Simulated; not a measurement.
How much do the gradients of Na₃La₂B₃O₉ depend on the method?

Cell: a Materials Project structure (computed, not necessarily an observed phase), atoms as given.

```cif
data_Na3La2B3O9
_symmetry_space_group_name_H-M 'Amm2'
_symmetry_Int_Tables_number 38
_cell_length_a 5.1831
_cell_length_b 11.3865
_cell_length_c 7.3549
_cell_angle_alpha 90.000
_cell_angle_beta 90.000
_cell_angle_gamma 90.000
loop_
_atom_site_label
_atom_site_type_symbol
_atom_site_symmetry_multiplicity
_atom_site_Wyckoff_symbol
_atom_site_fract_x
_atom_site_fract_y
_atom_site_fract_z
Na1 Na 2 a 0.0000 0.0000 0.4576
Na2 Na 2 b 0.5000 0.0000 0.1291
Na3 Na 2 b 0.5000 0.0000 0.7115
La La 4 d 0.0000 0.7132 0.3301
B6 B 4 e 0.5000 0.7851 0.5067
B7 B 2 a 0.0000 0.0000 0.0580
O9 O 2 a 0.0000 0.0000 0.8677
O10 O 4 d 0.0000 0.1051 0.1503
O11 O 4 e 0.5000 0.3250 0.4247
O12 O 8 f 0.2664 0.8411 0.5418
```

One atom of each set is listed; the run and its k-mesh use a cell of 17 atoms with edges of 5.18, 6.78, 6.78 Å.

First run. All values are calculated (DFT, PBE, plane waves and PAW, scalar-relativistic, 420 eV cutoff, Γ-centred 5×4×4 k-points, Fermi–Dirac smearing 0.02 eV), not measured.

| site | V_zz (10²¹ V/m²) | η |
| --- | --- | --- |
| Na1 | -1.21 | 0.65 |
| Na2 | -1.07 | 0.34 |
| Na3 | -1.15 | 0.02 |
| La | 10.25 | 0.57 |
| B6 | 2.51 | 0.04 |
| B7 | 2.39 | 0.08 |
| O9 | -5.06 | 0.80 |
| O10 | -5.07 | 0.73 |
| O11 | -4.38 | 0.95 |
| O12 | -4.78 | 0.82 |

Second run. The same atoms and settings, except that the functional is r2SCAN and the cutoff is 500 eV.

Question: Given the first result, estimate the second.

Answer: 

```tsv
site	V_zz	η	change of V_zz
Na1	-1.24	0.74	-0.03
Na2	-1.13	0.24	-0.06
Na3	-1.16	0.05	-0.01
La	10.52	0.58	+0.27
B6	2.65	0.03	+0.14
B7	2.54	0.08	+0.15
O9	-5.49	0.74	-0.43
O10	-5.35	0.67	-0.28
O11	-4.71	0.91	-0.33
O12	-5.01	0.79	-0.23
```

The largest change of V_zz is on O9, from -5.06 to -5.49. In per cent, |V_zz| changes by +1 to +6 on Na, +3 on La, +5 to +6 on B, +5 to +9 on O (all sites that start above 0.5).

Without spin–orbit coupling (the program notes it for La) the gradients can shift by some per cent, and by up to a factor of two, as the program warns.
For the second run: The largest force is 0.5 eV/Å, so the atoms aren't at the calculated equilibrium and relaxing them would move these values.

Of two timed runs behind this (inputs of 17 atoms), the shorter took 49 s of wall time and the longer 96 s, on one thread of Arm Neoverse V2. Launch command: `dft run input.yaml --threads 1 --pin off --max-ram 2560MiB --backend cpu --events-out ev --progress --plain --runs-dir out`. The hosts were shared with other jobs. The program was a development build.
